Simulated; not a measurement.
## SrMg: what symmetry allows forces and stress to be

```
CELL_PARAMETERS angstrom
0.41994 3.84369 3.84369
3.84369 0.41994 3.84369
3.84369 3.84369 0.41994
ATOMIC_POSITIONS crystal
Sr 0.49753 0.49753 0.49753
Mg 0.00247 0.00247 0.00247
```

Theory: DFT PBE, scalar-relativistic, plane waves, PAW.

Cutoff 420 eV; k points 9×9×9 on the computed 2-atom cell (Γ-centred); Gaussian smearing, width 0.10 eV; no spin polarisation.

This distorted cell has space group R3m, with 6 operations.

Without a calculation: in which directions can each atom feel a force?

A force must be left unchanged by every operation that keeps its atom in place, so it lies in the space that those operations leave fixed. Atoms that the group maps onto each other feel forces of one size.
| atom | site symmetry | operations at the site | equivalent to atom | allowed force (Cartesian) |
| --- | --- | --- | --- | --- |
| Sr1 | 3m | 6 | 1 | along (0.58, 0.58, 0.58) |
| Mg2 | 3m | 6 | 2 | along (0.58, 0.58, 0.58) |

That leaves 2 independent force components of 6, tied by 1 condition that the forces sum to zero, so 1 remains. A relaxation in this cell that keeps the symmetry moves the atoms in these directions alone.

And the stress tensor?

It must be invariant under the point group, which leaves 2 independent components: xx = yy, xx = zz, yy = zz, yz = xz, yz = xy, xz = xy.

Do the computed values obey this?

Yes. Forces (eV/Å):
```
Sr1  0.066  0.066  0.066
Mg2 -0.066 -0.066 -0.066
```

Stress (GPa, compression positive, xx yy zz yz xz xy): -1.32 -1.32 -1.32 0.21 0.21 0.21. The program imposes the same operations on density, forces and stress, so this confirms the analysis and is no independent test of the calculation.

The PBE single point behind this (2 atoms in its input) took 19 s on one thread (processor not recorded). Command: `dft run input.yaml --threads 1 --pin off --max-ram 1331MiB --backend cpu --events-out ev --progress --plain --runs-dir out`. The program was a development build.
